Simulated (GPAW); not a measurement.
The system is CuPt.

```
Pt Cu
1.0
     1.36230    0.78652    4.24445
    -1.36230    0.78652    4.24445
     0.00000   -1.57305    4.24445
Pt Cu
1 1
Direct
  0.50000 0.50000 0.50000
  0.00000 0.00000 0.00000
```

The cell comes from a database or a generator and needn't be the stable form of this composition.

Base run:

* Program: GPAW 26.7.0
* Functional: PBEsol
* Potentials or basis: PAW data sets generated in the run's folder for this functional
* Cutoff: 600 eV
* Basis: pw
* k mesh: 8 × 8 × 8
* Occupations: fermi-dirac, width 0.05 eV
* Spin: no spin polarisation

Its results: pressure -2.8 GPa.

Q: The run is repeated on the same cell with these changes: k mesh from 8 × 8 × 8 to 6 × 6 × 6. What comes out?

A: Pressure -3.5 GPa.

Caveats: some runs use coarse meshes.

Not every run made on this cell is shown here.

Time and hardware: of two timed runs behind this (PBEsol band structure; inputs of 2 atoms), the shorter took 82 s of wall time and the longer 2.6 min, on one thread of Arm Neoverse V1 or Arm Neoverse V2. The hosts were shared with other jobs.
